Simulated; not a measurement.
Al2Ru on a mismatched substrate

Level of theory: DFT r2SCAN, scalar-relativistic, plane waves, PAW. (500 eV cutoff, 12×12×4 k-mesh, Gaussian smearing of 0.10 eV, no spin polarisation)

The relaxed crystal:

```
CELL_PARAMETERS angstrom
3.12182 0.00000 0.00000
0.00000 3.12182 0.00000
0.00000 0.00000 8.44498
ATOMIC_POSITIONS crystal
Al 0.50000 0.50000 0.15909
Al 0.00000 0.00000 0.34091
Al 0.00000 0.00000 0.65909
Al 0.50000 0.50000 0.84091
Ru 0.00000 0.00000 0.00000
Ru 0.50000 0.50000 0.50000
```

The a-b plane is strained alike in both directions, as on a substrate, while c and the atoms relax within the symmetry that the strain leaves. Stress is positive in compression; energies are free energies at the smearing used, per atom. In a metal the modulus and the response of c depend on the k mesh and the smearing, and in simple metals such as Al they can be off by tens of per cent.

| strain (%) | c (Å) | σ in plane (GPa) | ΔE (meV/atom) |
| --- | --- | --- | --- |
| -3.0 | 8.6744 | 11.31 | 28.23 |
| -2.0 | 8.5909 | 7.35 | 12.34 |
| -1.0 | 8.5146 | 3.58 | 3.03 |
| +0.0 | 8.4450 | 0.00 | 0.00 |
| +1.0 | 8.3812 | -3.36 | 2.91 |
| +2.0 | 8.3220 | -6.48 | 11.41 |
| +3.0 | 8.2665 | -9.31 | 25.05 |

Get the biaxial modulus twice, from the stresses and from the energies of the innermost pair.

From stress: M = −Δσ/Δε = (3.58 − (-3.36)) / 0.020 = 347 GPa. Two in-plane directions each store σε/2, so the energy density is Mε²: M = (mean ΔE)/(V ε²) = 2.97 meV / (13.717 Å³ × 0.010²) × 0.16022 GPa Å³/meV = 347 GPa. The two agree.

How well does Mε², with M from the stresses, predict the outermost points?

26.7 meV predicted against 28.2 computed at -3.0 %; 26.7 meV predicted against 25.1 computed at +3.0 %. Compression costs more than stretching, the usual sign of bonds that stiffen as they shorten.

How does c respond, and up to what thickness can a film with 1 % or 2 % misfit stay coherent on a thick substrate?

c answers with ε_c = −0.79 ε. In an isotropic solid that ratio is 2ν/(1 − ν), so ν = r/(2 + r) = 0.28. A film of thickness h stores Mε²h per area, 34.7 mJ/m² per nm at 1 %. The Matthews–Blakeslee balance for pure edge misfit dislocations, h = b/(8πf(1 + ν)) × (ln(h/b) + 1), with b taken as the in-plane vector a = 3.12 Å, solved by iteration, gives 3.2 nm at f = 1 % and 1.1 nm at 2 %. This is an isotropic estimate in which the moduli cancel; the real Burgers vector, glide system, anisotropy and slow kinetics can shift it by a factor of a few, mostly upward.

Time and hardware: 9 of the runs behind this (inputs of 6 atoms) needed 28 s to 3.3 min of wall time each (median 2.7 min), on one thread of Intel Xeon Platinum 8375C (Ice Lake) or Intel Xeon at 2.5 GHz (Skylake/Cascade Lake). Of these: r2SCAN single point, 28 s; r2SCAN cell relaxation (6 runs), 2.6 to 3.3 min each. Launch command: `dft run input.yaml --threads 1 --pin off --max-ram 2560MiB --backend cpu --events-out ev --progress --plain --runs-dir out`. The times give a sense of scale, and aren't a controlled comparison. The hosts were shared, and the program was a development build.
